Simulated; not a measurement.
## Point defect: Sr on a Sn site in ZnSnO₃

Level of theory: DFT PBE, scalar-relativistic, plane waves, PAW. (420 eV cutoff, 2×2×2 k-mesh, shifted by half a step, Gaussian smearing of 0.01 eV, collinear spin in charge -1 alone)

Host crystal, relaxed:

```
Zn Sn O
1.0
     2.68581    1.55065    4.75938
    -2.68581    1.55065    4.75938
     0.00000   -3.10131    4.75938
Zn Sn O
2 2 6
Direct
  0.36636 0.36636 0.36636
  0.63364 0.63364 0.63364
  0.15017 0.15017 0.15017
  0.84983 0.84983 0.84983
  0.05055 0.44547 0.75978
  0.75978 0.05055 0.44547
  0.44547 0.75978 0.05055
  0.94945 0.55453 0.24022
  0.55453 0.24022 0.94945
  0.24022 0.94945 0.55453
```

Supercell of 40 atoms, rows in host cell vectors: 1 1 -1; -1 1 1; 1 -1 1. Atoms relax at the host's cell from a start displaced at random by 0.05 Å near the defect, so other minima may exist. The cell is small, so energies carry finite-size errors of tenths of an eV. The host's Kohn–Sham gap is 1.32 eV. Atoms are taken from and returned to the elements' standard states. Charged cells are corrected for image charges with the computed static dielectric tensor (mean 16.6) and aligned with the host's potential at far atoms (alignment terms reach 0.05 eV; the program doubts the alignment in some charges, where it is up to 0.05 eV). No band-filling term is added, and the Fermi level counts from the host's valence band top.

Defect: Sr on a Sn site at (0.150, 0.150, 0.150) of the host cell.

Task: What is the formation energy of the neutral defect?

Result: 1.74 eV.

Task: Does the neutral defect carry a moment, and how do its surroundings relax?

Result: The neutral run had no spin polarisation, so a moment wasn't tested. The nearest neighbours before are 3 O at 2.07 Å, 3 O at 2.14 Å; after relaxation the atoms near the site are 3 O at 2.31 Å, 3 O at 2.60 Å; the largest move is 0.59 Å.

Task: Charges 0, -1, -2 were computed. Which is stable where in the gap?

Result: Among the charges computed the stable one is 0 at the valence band top, changing to -1 at 0.38 eV, changing to -2 at 0.84 eV. Levels between neighbouring charges: (0/-1) 0.38 eV, (-1/-2) 0.84 eV.

Run times: 8 of the runs behind this needed 2.9 s to 2.8 min of wall time each (median 25 s), on 1 to 4 threads of Intel Xeon 6975P-C (Granite Rapids) or Intel Xeon Platinum 8488C (Sapphire Rapids), where recorded. Among them: PBE single point, 3.1 s on 4 threads; PBE relaxation (3 runs), 61 s to 2.8 min each on 4 threads. Launch command of the longest: `dft run input.yaml --threads 4 --pin off --max-ram 10240MiB --backend cpu --events-out ev --progress --plain --runs-dir out`. This isn't a like-for-like benchmark. Some machines were shared with other jobs. The program was a development build.
